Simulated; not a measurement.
**VS under changes of volume**

One of the cells (13.972 Å³/atom); the others are scaled copies at fixed shape and fractional positions:

```
V S
1.0
     3.34000    0.00000    0.00000
    -1.67000    2.89252    0.00000
     0.00000    0.00000    5.78500
V S
2 2
Direct
  0.00000 0.00000 0.50000
  0.00000 0.00000 0.00000
  0.66667 0.33333 0.75000
  0.33333 0.66667 0.25000
```

```yaml
Program: an electronic-structure code
Functional: PBE
Potentials_or_basis: built-in PAW
Cutoff: "420 eV (not typed: the program's choice for these potentials)"
k_mesh: 9 × 9 × 5
Occupations: fermi-dirac, width 0.05 eV
Spin: collinear spin, ferromagnetic start
Starting_moments: "[2.0, 2.0, 0.0, 0.0] μB"
```

| volume (Å³/atom) | energy over the lowest point (meV/atom) | pressure (GPa) |
| --- | --- | --- |
| 13.134 | 9.02 | 6.4 |
| 13.413 | 1.40 | 2.6 |
| 13.693 | 0.00 | -0.8 |
| 13.972 | ? | ? |
| 14.252 | 13.28 | -6.4 |
| 14.531 | 26.82 | -8.8 |
| 14.811 | 44.30 | -11.0 |

Question: What does the run at 13.972 Å³/atom give?

Answer: Energy over the lowest point 4.16 meV/atom; pressure -3.8 GPa.

Worked out: A Birch-Murnaghan fit of order 3 (a polynomial in V^(-2/3)) to the other rows has its minimum at 13.62 Å³/atom with B0 = V·E''(V) = 160 GPa and B' = 4.6 at fixed shape and positions, which overstates the stiffness. It gives 4.16 meV/atom at 13.972 Å³/atom, against the run's 4.16, and -dE/dV = -3.9 GPa, against -3.8.

Energies are extrapolated to zero smearing.

Caveats: the starting moments weren't kept.

Cost: 7 timed runs behind this (PBE single point; inputs of 4 atoms) needed 4.7 to 22 s of wall time each (median 6.6 s), on 2 threads of Intel Xeon at 2.7 GHz. Launch command: `dft run input.yaml --threads 2 --pin off --max-ram 5120MiB --backend cpu --events-out ev --progress --plain --runs-dir out`. The hosts were shared with other jobs. The program was a development build.
